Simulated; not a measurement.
Runs of the program on TaGa3. The structure is tetragonal, space group I4/mmm (No. 139). Conventional cell: a = 3.790 Å, b = 3.790 Å, c = 8.940 Å, α = 90.00°, β = 90.00°, γ = 90.00°. Around Ta (site symmetry 4/mmm) lie 12 Ga at 2.68 to 2.93 Å. Ga (site symmetry -4m2) is surrounded by 8 Ga at 2.68 to 2.93 Å and 4 Ta at 2.93 Å. Ga (site symmetry 4/mmm) is surrounded by 4 Ta at 2.68 Å and 8 Ga at 2.93 Å.

| level | cutoff (eV) | gap on the mesh (eV) | pressure (GPa) | relaxed volume (Å³/atom) |
| --- | --- | --- | --- | --- |
| PBE | 420 | none | 0.0 | (b) |
| BLYP | 420 | none | 0.0 | (a) |
| RPBE | 420 | none | 0.0 | 16.43 |
| LDA | 420 | none | 0.0 | 14.96 |
| revPBE | 420 | none | 0.0 | 16.32 |
| r2SCAN | 500 | none | 0.0 | 15.56 |
| PBEsol | 420 | none | 0.0 | 15.39 |

Alike in all rows: task relaxation of cell and atoms; potentials or basis built-in PAW; no spin polarisation; cell relaxed; k mesh 10 × 10 × 10; smearing fermi-dirac 0.05 eV.

Q: Fill in the values left out.

A: (a) 17.01; (b) 16.05.

Caveats: the plane-wave basis is chosen anew once the cell has moved, so the energies of steps on either side of that aren't comparable; the PAW data sets come from PBE, with cores solved anew for the run's functional, which leaves a small shift of forces and pressure (some runs).

A k mesh can miss the band edges, and the runs leave out spin-orbit coupling on Ga, Ta.

A gap of «none» marks a metal or a gap under the smearing width.

Wall time of the runs with 4 atoms in the input: PBE cell relaxation, 25 s; revPBE cell relaxation, 27 s; LDA cell relaxation, 29 s; BLYP cell relaxation, 29 s; RPBE cell relaxation, 29 s; PBEsol cell relaxation, 32 s; r2SCAN cell relaxation, 66 s. They ran on 2 threads of Intel Xeon Platinum 8375C (Ice Lake). Each time covers all that its run computed. The hosts were shared, so the times are rough. The program was a development build.
